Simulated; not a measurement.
# CdPdF6 (R-3): one cell under locks on the spin (series 3), part 2 of 3

Task: run CdPdF6 (R-3) at one cell with the spin set up in several ways. Cell and atoms stay fixed.

DFT PBEsol+U (U_eff = 4 eV on Pd d), plane waves, PAW. Earlier steps stand in the parts before.

## 3. Total moment held at first, then free, 2.00 μB per cell

input.yaml reads:

```yaml
crystal:
  lattice:
    - [2.54000032, 1.46646987, 4.79667022]
    - [-2.54000032, 1.46646987, 4.79667022]
    - [0.0, -2.93293974, 4.79667022]
  atoms:
    - { symbol: Cd, position: [0.5, 0.5, 0.5] }
    - { symbol: Pd, position: [0.0, 0.0, 0.0], spin: 2.0 }
    - { symbol: F, position: [0.083, 0.416, 0.75] }
    - { symbol: F, position: [0.416, 0.75, 0.083] }
    - { symbol: F, position: [0.75, 0.083, 0.416] }
    - { symbol: F, position: [0.917, 0.584, 0.25] }
    - { symbol: F, position: [0.584, 0.25, 0.917] }
    - { symbol: F, position: [0.25, 0.917, 0.584] }
basis:
  ecutwfc: 420
  ecutrho_ratio: 4
kpoints:
  mp_grid: { grid: [5, 5, 5] }
hamiltonian:
  xc: pbesol
  hubbard: { sites: [{ site: 1, l: d, u_eff: 4.0 }] }
scf:
  occupations: { method: gaussian, width: 0.05 }
  lower_state_search: "off"
  max_iter: 150
output:
  forces: true
  stress: true
  eigenvalues: true
  populations: true
  hubbard: { sites: [{ site: 1, l: d }] }
magnetization:
  spin_polarized: true
  initial_magnetization: 2.0
  spin_locking: { lock_magnetization: soft, n_iters: 12 }
```

The lock is temporary (n_iters 12) and is released on the way.

Launch:

```
> dft run input.yaml --threads 4 --pin off --max-ram 6144MiB --backend cpu --events-out ev --progress --plain --runs-dir out
```

Output:

```text
Warning: output.stress: scf.convergence.dr2_threshold = 1e-7 eV (the SCF's general default) is looser than the 8e-10 eV advised for a printed stress (1e-10 eV for each atom of the cell: 8). What an SCF threshold leaves in a stress goes as its square root, and in the free energy as the threshold itself, and one threshold admits the most on a small cell: of the crystals measured, under no hybrid functional and no lock of the moments, on runs that ended without the residual-converged pass, on stresses that held no estimate of that error, the worst erred by over 100 MPa in a component at 1e-7 eV an atom and by under 5 at 1e-10. Set scf.convergence.dr2_threshold to 8e-10 eV or tighter. The threshold is an SCF's pass mark: one that does not reach it within its budget of iterations ends unconverged, or closes short of it on a stop that the run arms, and scf.convergence.dr2_threshold's page says what that costs each kind of run
Warning: RAYON_NUM_THREADS=4 ignored (pool sized by the plan → 4); use --threads N
Cd: projections on atomic orbitals take those of the free atom [Ar 3d10] 4s2 4p6 4d10 5s2, of charge +0.00 (hamiltonian.pseudopotentials.projection_atoms); the dataset's partial waves leave at most 1.3e-5 of an orbital's norm unspanned inside its sphere
Pd: projections on atomic orbitals take those of the free atom [Ar 3d10] 4s2 4p6 4d10, of charge +0.00 (hamiltonian.pseudopotentials.projection_atoms); the dataset's partial waves leave at most 1.0e-5 of an orbital's norm unspanned inside its sphere
F: projections on atomic orbitals take those of the free atom [He] 2s2 2p5, of charge +0.00 (hamiltonian.pseudopotentials.projection_atoms); the dataset's partial waves leave at most 1.6e-8 of an orbital's norm unspanned inside its sphere
Engine: dft, aarch64-unknown-linux-gnu
Pseudopotentials: kind: paw
Pseudopotential: Cd, paw, valence charge 20, recommended cutoff 420 eV (normal), Cd.paw
Pseudopotential: Pd, paw, valence charge 18, recommended cutoff 420 eV (normal), Pd.paw
Pseudopotential: F, paw, valence charge 7, recommended cutoff 420 eV (normal), F.paw
Functional definition: PBEsol
  exchange = pbesol_x
  correlation = pbesol_c
Crystal: 8 atoms, lattice volume = 107.201 Å³
Basis set: ecut = 420 eV, 2123 PW (Γ), exchange–correlation on 80×80×80 points (8 copies of the dense FFT grid, shifted against one another)
Bands: 50, of which v1, the nominal top of the filled ones, is band 40 counted from 1 (39 counted from 0)
Symmetry: 6 space group operations
Space group: R-3 (ITA 148), of the structure as read, at distance tolerance 4.8e-5 Å
Magnetic group: BNS 148.17 (UNI 1247), of the structure as read, at distance tolerance 4.8e-5 Å
k-points: 23 of 125
Non-local potential: Cd, projectors of the file, l = 0: 3, l = 1: 2, l = 2: 2, l = 3: 1
Non-local potential: Pd, projectors of the file, l = 0: 2, l = 1: 2, l = 2: 2, l = 3: 1
Non-local potential: F, projectors of the file, l = 0: 2, l = 1: 2, l = 2: 1
PAW form: soft (Blöchl's): semilocal exchange-correlation on the pseudo side does not see the compensation charge
PAW frozen core: Cd, regenerated for the run's functional, and the local potential with it (the file was generated under x = pbe(κ = 0.804, μ = 0.2195149727645171), c = pbe(β = 0.06672455060314922))
PAW frozen core: Pd, regenerated for the run's functional, and the local potential with it (the file was generated under x = pbe(κ = 0.804, μ = 0.2195149727645171), c = pbe(β = 0.06672455060314922))
PAW frozen core: F, regenerated for the run's functional, and the local potential with it (the file was generated under x = pbe(κ = 0.804, μ = 0.2195149727645171), c = pbe(β = 0.06672455060314922))
PAW one-centre angular grid: Cd, 590 points (default); XC on 64 Gauss nodes
PAW one-centre angular grid: Pd, 590 points (default); XC on 64 Gauss nodes
PAW one-centre angular grid: F, 110 points (default); XC on 64 Gauss nodes
Initial density: superposition of atomic densities (chi_scale 0.1, normalization cell, long waves kept (reshape's long-wave potential 0.08 eV rms))
Starting moments: Σ|m| = 2 μB on 1 of 8 sites
Initial wavefunctions: pseudopotential atomic-orbital guess
Functional: x = pbesol(κ = 0.804, μ = 0.12345679012345678), c = pbesol(β = 0.046)
SCF iter   1: F=—  HF=-19893.960769 eV  |F-HF|=—  |Δ(HF+E_count)|=         —  Δρ=1.02e-1 (↑7.87e-2 ↓1.02e-1)  dr2=2.80e1  dr2_m=8.98e-1  M=2.000 μB ∫|m|=2.001 μB  β_m=0.30  ethr=3.10e-3  ⟨swp⟩=6.0  Hψ=8946  notcnv=0
preconditioner: auto → Kerker (q_TF=auto, 2.598 Å⁻¹)  [metal: Δε(μ)=0.004 eV  Ē_g=17.164 eV  σ=0.050 eV  W_gap=0.04  n_scr=26 (ndim 8)  ℏωp=28.7 eV  f_vac=0.141  D(μ)=8.86/eV (n_scr^D=106)]
spin=Collinear: Kerker preconditioning applied to the charge; magnetization (m = ρ↑ − ρ↓) channel mixes plain (no charge-response kernel on spin).
SCF iter   2: F=—  HF=-19888.448861 eV  |F-HF|=—  |Δ(HF+E_count)|=    5.51e0  Δρ=5.05e-2 (↑4.64e-2 ↓5.05e-2)  dr2=1.20e1  dr2_m=2.42e-1  M=2.000 μB ∫|m|=2.007 μB  β_m=0.46  ethr=3.10e-3  ⟨swp⟩=3.0  Hψ=4982  notcnv=0  defer=182
SCF iter   3: F=—  HF=-19885.618137 eV  |F-HF|=—  |Δ(HF+E_count)|=    2.83e0  Δρ=2.40e-2 (↑1.65e-2 ↓2.40e-2)  dr2=2.30e0  dr2_m=1.02e-1  M=2.000 μB ∫|m|=2.019 μB  β_m=0.53  ethr=3.10e-3  ⟨swp⟩=3.0  Hψ=4789  notcnv=0  defer=182
SCF iter   4: F=—  HF=-19885.041926 eV  |F-HF|=—  |Δ(HF+E_count)|=   5.76e-1  Δρ=1.35e-2 (↑9.10e-3 ↓1.35e-2)  dr2=4.13e-1  dr2_m=3.21e-2  M=2.000 μB ∫|m|=2.027 μB  β_m=0.76  ethr=2.87e-3  ⟨swp⟩=2.6  Hψ=3579  notcnv=0  defer=182
SCF iter   5: F=—  HF=-19885.005692 eV  |F-HF|=—  |Δ(HF+E_count)|=   3.62e-2  Δρ=1.07e-2 (↑2.62e-3 ↓1.07e-2)  dr2=8.09e-2  dr2_m=3.21e-2  M=2.000 μB ∫|m|=2.031 μB  β_m=0.88  ethr=5.16e-4  ⟨swp⟩=2.2  Hψ=4692  notcnv=0  defer=185
SCF iter   6: F=—  HF=-19885.045775 eV  |F-HF|=—  |Δ(HF+E_count)|=   4.01e-2  Δρ=2.97e-3 (↑2.00e-3 ↓2.97e-3)  dr2=1.33e-2  dr2_m=1.53e-3  M=2.000 μB ∫|m|=2.037 μB  β_m=0.84  ethr=1.01e-4  ⟨swp⟩=2.3  Hψ=4121  notcnv=0  defer=185
SCF iter   7: F=—  HF=-19885.045723 eV  |F-HF|=—  |Δ(HF+E_count)|=   5.19e-5  Δρ=1.25e-3 (↑5.39e-4 ↓1.25e-3)  dr2=2.82e-3  dr2_m=3.09e-4  M=2.000 μB ∫|m|=2.037 μB  β_m=0.92  ethr=1.66e-5  ⟨swp⟩=2.0  Hψ=4464  notcnv=0  defer=185
SCF iter   8: F=—  HF=-19885.046701 eV  |F-HF|=—  |Δ(HF+E_count)|=   9.78e-4  Δρ=4.24e-4 (↑2.53e-4 ↓4.24e-4)  dr2=5.30e-4  dr2_m=4.18e-5  M=2.000 μB ∫|m|=2.036 μB  β_m=0.96  ethr=3.52e-6  ⟨swp⟩=2.5  Hψ=3345  notcnv=0  defer=185
SCF iter   9: F=—  HF=-19885.047060 eV  |F-HF|=—  |Δ(HF+E_count)|=   3.59e-4  Δρ=1.69e-4 (↑8.79e-5 ↓1.69e-4)  dr2=6.80e-5  dr2_m=6.84e-6  M=2.000 μB ∫|m|=2.036 μB  β_m=0.98  ethr=6.63e-7  ⟨swp⟩=2.0  Hψ=3480  notcnv=0  defer=185
SCF iter  10: F=—  HF=-19885.047085 eV  |F-HF|=—  |Δ(HF+E_count)|=   2.50e-5  Δρ=8.15e-5 (↑4.44e-5 ↓8.15e-5)  dr2=1.07e-5  dr2_m=1.76e-6  M=2.000 μB ∫|m|=2.036 μB  β_m=0.99  ethr=8.50e-8  ⟨swp⟩=2.0  Hψ=3320  notcnv=0  defer=185
[... 7 lines left out ...]
magnetisation lock released at iteration 16: constraint 0 (total_moment) let go, since its count of iterations ended; one Fermi level fills both spin channels from this iteration on; total moment +2.000 μB on the last held iteration's output density and +2.000 μB on this iteration's input density, against a target of +2.000 μB; at the last held iteration this SCF's convergence gates had closed (among their readings dr2 stood at 2.2e-9 eV, dr2_m at 8.2e-11 eV, against a threshold of 1.0e-7 eV): the hold had settled
[... 4 lines left out ...]
SCF iter  21: F=—  HF=-19886.089198 eV  |F-HF|=—  |Δ(HF+E_count)|=   2.63e-3  Δρ=8.13e-4 (↑8.13e-4 ↓4.55e-4)  dr2=3.52e-4  dr2_m=2.76e-4  M=0.000 μB ∫|m|=0.059 μB  β_m=0.91  ethr=1.04e-5  ⟨swp⟩=2.0  Hψ=3973  notcnv=0  defer=219
SCF iter  22: F=—  HF=-19886.089701 eV  |F-HF|=—  |Δ(HF+E_count)|=   5.03e-4  Δρ=3.76e-4 (↑3.76e-4 ↓1.92e-4)  dr2=3.04e-4  dr2_m=1.16e-5  M=0.000 μB ∫|m|=0.013 μB  β_m=0.95  ethr=4.40e-7  ⟨swp⟩=2.0  Hψ=3898  notcnv=0  defer=219
SCF iter  23: F=—  HF=-19886.089690 eV  |F-HF|=—  |Δ(HF+E_count)|=   1.13e-5  Δρ=8.74e-5 (↑4.23e-5 ↓8.74e-5)  dr2=2.20e-5  dr2_m=1.07e-6  M=0.000 μB ∫|m|=0.003 μB  β_m=0.98  ethr=3.80e-7  ⟨swp⟩=2.2  Hψ=2787  notcnv=0  defer=219
SCF iter  24: F=—  HF=-19886.089691 eV  |F-HF|=—  |Δ(HF+E_count)|=   9.33e-7  Δρ=3.79e-5 (↑3.55e-5 ↓3.79e-5)  dr2=6.34e-6  dr2_m=1.81e-7  M=0.000 μB ∫|m|=0.001 μB  β_m=0.99  ethr=2.75e-8  ⟨swp⟩=1.8  Hψ=3411  notcnv=0  defer=219
SCF iter  25: F=—  HF=-19886.089691 eV  |F-HF|=—  |Δ(HF+E_count)|=   2.27e-8  Δρ=9.97e-6 (↑9.55e-6 ↓9.97e-6)  dr2=1.71e-7  dr2_m=4.26e-8  M=0.000 μB ∫|m|=0.000 μB  β_m=0.99  ethr=7.93e-9  ⟨swp⟩=2.7  Hψ=3839  notcnv=0  defer=219
iter 26 did not close the SCF: its close was put off for a magnetic moment that had not settled (scf_convergence_deferred on its scf_iter line)
SCF iter  26: F=-19886.089691 eV  HF=-19886.089691 eV  |F-HF|=4.21e-8  |Δ(HF+E_count)|=   1.27e-7  Δρ=5.85e-6 (↑5.85e-6 ↓3.32e-6)  dr2=7.88e-8  dr2_m=5.52e-9  M=0.000 μB ∫|m|=0.000 μB  β_m=0.99  ethr=1.25e-10  ⟨swp⟩=11.8  Hψ=10181  notcnv=0
iter 27 did not close the SCF: its close was put off for a magnetic moment that had not settled (scf_convergence_deferred on its scf_iter line)
SCF iter  27: F=-19886.089691 eV  HF=-19886.089691 eV  |F-HF|=3.39e-9  |Δ(HF+E_count)|=   1.48e-8  Δρ=1.51e-6 (↑1.51e-6 ↓1.28e-6)  dr2=7.97e-9  dr2_m=5.89e-10  M=0.000 μB ∫|m|=0.000 μB  β_m=1.00  ethr=9.85e-11  ⟨swp⟩=2.0  Hψ=7769  notcnv=0
SCF iter  28: F=-19886.089691 eV  HF=-19886.089691 eV  |F-HF|=1.67e-10  |Δ(HF+E_count)|=   1.86e-9  Δρ=3.96e-7 (↑3.96e-7 ↓3.07e-7)  dr2=8.33e-10  dr2_m=6.08e-11  M=0.000 μB ∫|m|=0.000 μB  ethr=9.96e-12  ⟨swp⟩=1.1  Hψ=6080  notcnv=0
WARN: the starting moments were not kept: the SCF closed with an absolute magnetisation of 1.9e-5 μB, where they sum to 2 μB in size (1 site). That is at most 0.1 of that sum. Measured as dr2_m measures the in/out step, that magnetisation stands 1.4e-10 eV from none, at or under the dr2_threshold of 1.0e-7 eV: it is no larger than a step whose dr2_m would equal this threshold. The system may hold no moment; this SCF shows only that its start led to no more than that. This run's magnetisation lock (magnetization.spin_locking) is set to have let go 3 iterations behind its n_iters, or sooner where its dr2_threshold is set and met; what is reported is the state after the release (see magnetization.spin_locking.decay_iters).
SCF 1 converged in 28 iterations: F = -19886.089691 eV  dr2 = 8.33e-10
SCF converged after 28 iterations
Magnetization: 0.0000 μB (40.0000 up, 40.0000 down)
Absolute magnetization: 0.0000 μB (∫|ρ↑−ρ↓|, with the PAW one-centre terms)
Spin contamination: 0.0000 ħ² per cell (⟨S²⟩ above its minimum at these occupations)
Per-site moments (μB) at R_I (Å): [(1.2952589103769188e-6, 0.8573431799498556), (-3.529208041836888e-6, 0.8542005961103355), (4.24526727918964e-7, 0.8542005961103359), (4.2452672797428333e-7, 0.8542005961103357), (4.245267279490868e-7, 0.8542005961103359), (4.245267278912689e-7, 0.8542005961103357), (4.2452672796124e-7, 0.8542005961103355), (4.245267279541898e-7, 0.8542005961103355)]
--- Magnetisation constraints (ε_frz = 1.0e-4 eV) ---
  site  kind          target   achieved (μB)  |Δ|max (μB)  g (eV/μB)  λ_eff  esc  ok  flags
  cell  total_moment  +2.0000  -0.0000        2.00e0       -0.00e0    0.000  0    —   released
Free energy (F): -19886.089691 eV
Harris-Foulkes:  -19886.089691 eV  (|F-HF|=1.67e-10)
Internal energy: -19886.089691 eV  (E = F + TS)
E sigma→0 (E₀):  -19886.089691 eV
Fermi energy:    4.184859 eV
--- Per-component energies (eV) ---
  E_band       = -1137.340549
  E_kinetic    = 2231.959758
  E_local      = -10004.384403  (includes V_loc(G=0)·N_el)
  E_nonlocal   = 701.561287
  E_hartree    = 4115.645586
  E_xc         = -805.594454
  E_vxc        = -1028.264482  (∫ρ·V_xc dr)
  E_hubbard    = 2.129495  (on-site DFT+U / exact-exchange correction)
  E_vhub       = -11.887820  (the Hubbard potential's part of the band-sum identity)
  E_paw        = -8856.525801  (= ΣΔE_a)
  E_vpaw       = -1257.627715  (= ΣTr[D̂ρ^β])
  E_aug_tail   = 0.012253  (compensation charges beyond the density's cutoff)
  E_ewald      = -7271.792552
  E_core_change = 0.899140  (= ΣΔE_core)
  E_smearing   = -0.000000  (= −TS)
  E_closure    = 0.000000  (closes the sum)
  Σ components = -19886.089691   (vs F -19886.089691, Δ=0.00e0)
--- Forces (eV/Å), atoms counted from 1 ---
  atom   1  Cd     0.00000000     0.00000000     0.00000000
  atom   2  Pd     0.00000000     0.00000000     0.00000000
  atom   3  F      0.37003752    -1.98572146    -1.55902933
  atom   4  F     -1.90470399     0.67239884    -1.55902933
  atom   5  F      1.53466647     1.31332262    -1.55902933
  atom   6  F     -0.37003752     1.98572146     1.55902933
  atom   7  F      1.90470399    -0.67239884     1.55902933
  atom   8  F     -1.53466647    -1.31332262     1.55902933
  max |Σ_I F_I| component: 6.66e-16 eV/Å
--- Stress (GPa, compression-positive) ---
       -3.473048      -0.000001       0.000000
        0.000001      -3.473048      -0.000000
        0.000000      -0.000000      -2.742551
  P = ⅓ Tr σ = -3.2295 GPa (-32.295 kbar)
--- Band table (eV; the first three rows and the last of 46) ---
  k-point 0 ↑: bands = ["-94.8718", "-81.0849", "-56.0274", "-56.0274", "-55.9935", "-46.7243", "-46.7178", "-46.7178", "-17.5232", "-17.0286", "-17.0286", "-16.9416", "-16.8427", "-16.8427", "-2.6845", "-2.6845", "-1.8714", "-1.7815", "-1.7815", "-1.0282", "-0.5915", "-0.4453", "-0.4453", "0.0401", "0.0401", "0.3151", "0.3151", "0.5479", "1.2536", "1.6049", "2.1975", "2.1975", "2.4525", "2.4525", "2.5521", "2.5942", "2.5942", "2.6163", "3.5508", "3.5508", "5.3660", "5.3660", "9.1208", "14.9337", "15.2118", "16.7836", "16.7836", "17.9209", "18.2812", "18.4548"]
  k-point 1 ↑: bands = ["-94.8718", "-81.0849", "-56.0274", "-56.0274", "-55.9935", "-46.7243", "-46.7178", "-46.7178", "-17.4567", "-17.0371", "-17.0167", "-16.9425", "-16.8918", "-16.8706", "-2.5676", "-2.5613", "-1.7465", "-1.7203", "-1.6978", "-1.0434", "-0.7465", "-0.6653", "-0.5852", "-0.5265", "-0.4195", "0.0072", "1.0447", "1.1862", "1.5299", "1.7714", "2.0694", "2.2143", "2.2365", "2.3409", "2.4592", "2.6047", "2.6841", "2.8069", "3.4343", "3.5461", "5.2047", "5.2232", "9.7026", "14.3554", "15.4009", "16.4201", "16.5852", "17.3886", "17.6132", "17.9576"]
  k-point 2 ↑: bands = ["-94.8718", "-81.0849", "-56.0274", "-56.0274", "-55.9935", "-46.7243", "-46.7178", "-46.7178", "-17.2878", "-17.1002", "-16.9898", "-16.9776", "-16.9443", "-16.9288", "-2.3166", "-2.2917", "-1.5722", "-1.4860", "-1.4505", "-1.2935", "-1.1697", "-1.0377", "-0.8763", "-0.7263", "-0.6895", "-0.3299", "1.3837", "1.6359", "1.9633", "1.9911", "2.0691", "2.1103", "2.2406", "2.2542", "2.3585", "2.6041", "2.7621", "2.9958", "3.3119", "3.5359", "4.8439", "4.9738", "11.0714", "12.8495", "15.9079", "15.9860", "16.1604", "16.6848", "17.4520", "17.6480"]
  k-point 22 ↓: bands = ["-94.8718", "-81.0849", "-56.0274", "-56.0274", "-55.9935", "-46.7243", "-46.7178", "-46.7178", "-17.2429", "-17.1916", "-16.9800", "-16.9508", "-16.9433", "-16.9226", "-2.4897", "-2.3507", "-1.5968", "-1.4558", "-1.4155", "-1.4147", "-1.2381", "-0.8627", "-0.8441", "-0.7265", "-0.2611", "0.1356", "1.2693", "1.4347", "1.5643", "1.8337", "1.8885", "2.1048", "2.1828", "2.2973", "2.4262", "2.7159", "2.8509", "2.8940", "3.4182", "3.5386", "4.8617", "4.9048", "11.4923", "12.2097", "15.2087", "16.2443", "16.3064", "17.6410", "18.1262", "18.6742"]
Occupation matrices written to <dir>
--- Löwdin populations: 8 sites ---
  site symbol       q [e]    m [muB]
     0     Cd     18.3060     0.0000
     1     Pd     16.0746    -0.0000
     2      F      7.5343     0.0000
     3      F      7.5343     0.0000
     4      F      7.5343     0.0000
     5      F      7.5343     0.0000
     6      F      7.5343     0.0000
     7      F      7.5343     0.0000
  spilling = 0.005171 (of n_electrons = 80.000000)
--- Occupation matrices: 1 shell (run DFT+U table (all-electron-ortho-atomic); ε = 7.11e-4) ---
  Pd1 d_4D: site group C3i (-3)
  Pd1 d_4D up     Tr n = 4.0367  λ = 0.536 0.536 0.988 0.988 0.988  [2× xz 0.33 (Eg 1.00) Eg(1.00) | 3× z2 0.33 (T2g 1.00) Eg(0.67)]
  Pd1 d_4D dn     Tr n = 4.0367  λ = 0.536 0.536 0.988 0.988 0.988  [2× xz 0.33 (Eg 1.00) Eg(1.00) | 3× z2 0.33 (T2g 1.00) Eg(0.67)]
  Tr n, λ and their labels are of the run-group-symmetrised matrices; stabiliser: 12 of 12 elements of G0×{1,Θ} (closed), max defect 1.5e-5 at τ = 1.5e-4
```

Wall time 12 s (4 threads of Arm Neoverse V1, shared host); peak memory 0.63 GiB.

It ends with a gap on the mesh of 1.15 eV, pressure -3.2 GPa, no moment over 0.05 μB in any sphere, largest force component 1.99 eV/Å, 6 symmetry operations imposed.

The shells' filling, with natural orbitals sorted by occupation:

```csv
shell,channel,electrons,over 0.8,0.2 to 0.8,under 0.2
Pd 4d (atom 2),up,4.04,3,2,0
Pd 4d (atom 2),down,4.04,3,2,0
```

[end of part 2 of 3]
